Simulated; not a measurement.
Runs of the program on GaAs. It takes space group P6_3mc (No. 186, hexagonal). Conventional cell: a = 3.994 Å, b = 3.994 Å, c = 6.586 Å, α = 90.00°, β = 90.00°, γ = 120.00°. Around As (site symmetry 3m) lie 4 Ga at 2.45 to 2.46 Å. Ga (site symmetry 3m) has 4 As at 2.45 to 2.46 Å as nearest neighbours. Measurements of this composition are mostly on another form, of space group No. 216.

```tsv
task	level	potentials or basis	spin	fixed moment (μB)	cell	k mesh	cutoff (eV)	smearing	search for lower states	other functionals evaluated on the density	crystal symmetry	basis xc grid	scf lower state search	basis error allowed	other keys	mesh quality	gap on the mesh (eV)	pressure (GPa)	moment (μB)	largest force (eV/Å)
relaxation of cell and atoms	r2SCAN-PBE	all-electron LAPW, scalar-relativistic	collinear, antiferromagnetic start	-	relaxed	8 × 8 × 4	-	methfessel-paxton 0.05 eV	-	-	-	-	-	0.0005 eV/atom	-	not flagged	1.56	0.0	0.00	-
band structure	r2SCAN	all-electron LAPW, scalar-relativistic	collinear, antiferromagnetic start	-	volume scaled by 1.15	8 × 8 × 4	303	gaussian 0.1 eV	-	-	-	-	-	0.0005 eV/atom	-	not flagged	-	-7.2	0.00	0.02
single point	BLYP	all-electron LAPW, scalar-relativistic	collinear, program default start, total moment locked	0.0	atoms moved at random, drawn with an rms of 0.1 Å	8 × 8 × 4	386	cold 0.1 eV	off	BLYP, PBE, revPBE	-	-	-	0.0005 eV/atom	-	not flagged	-	-	-	1.54
single point	PBE-PBEsol	all-electron LAPW, scalar-relativistic	non-collinear, ferromagnetic start	-	as given	6 × 6 × 3	291	fermi-dirac 0.05 eV	-	-	-	-	-	0.002 eV/atom	-	not flagged	0.41	(b)	0.00	0.02
relaxation of the atoms	PBEsol+D3(BJ)+ATM	all-electron LAPW, scalar-relativistic	collinear, ferromagnetic start	-	atoms relaxed from: atoms moved at random	6 × 6 × 3	-	gaussian 0.15 eV	off	-	detect False	2	-	0.001 eV/atom	crystal.symmetry = detect False; basis.xc_grid = 2	not flagged	-	-2.1	0.00	-
relaxation of the atoms	PBE	all-electron PAW datasets made for the crystal	collinear, ferromagnetic start	1.0	atoms relaxed from: atoms moved at random	6 × 6 × 3	-	cold 0.05 eV	-	-	-	-	off	-	scf.lower_state_search = off	not flagged	-	4.6	-	-
projected density of states	PBEsol+D4	all-electron LAPW, scalar-relativistic	collinear, antiferromagnetic start	-	atoms moved at random, drawn with an rms of 0.05 Å	8 × 8 × 4	327	fermi-dirac 0.15 eV	off	-	-	-	-	0.002 eV/atom	-	not flagged	0.26	-1.4	0.00	1.32
single point	PBE	all-electron LAPW, scalar-relativistic	off	-	as given	5 × 5 × 2	276	fermi-dirac 0.02 eV	-	-	-	-	-	0.003 eV/atom	-	coarse	(a)	2.7	-	0.02
```

Q: Fill in the values left out.

A: (a) 0.47; (b) 3.4.

Caveats: some runs use coarse meshes; the starting moments weren't kept (some runs); the total moment is fixed, so each spin has its own Fermi level (some runs).

A k mesh can miss the band edges, and the runs leave out spin-orbit coupling on As, Ga.

The runs don't all hold the same shells in valence.

Run times: 8 timed runs behind this (inputs of 4 atoms) needed 9.1 s to 9.9 min of wall time each (median 4.4 min), on 2 threads of Arm Neoverse V1 or Intel Xeon Platinum 8488C (Sapphire Rapids). Of these: PBE single point, 9.1 s; PBE-PBEsol single point, 1.9 min; PBE relaxation, 3.3 min; r2SCAN band structure, 4.4 min; r2SCAN-PBE cell relaxation, 4.5 min; BLYP single point, 5.7 min. Launch command: `dft run input.yaml --threads 2 --pin off --max-ram 6144MiB --backend cpu --events-out ev --progress --plain --runs-dir out`. The times give a sense of scale, and aren't a controlled comparison. The hosts were shared, so the times are rough. The program was a development build.
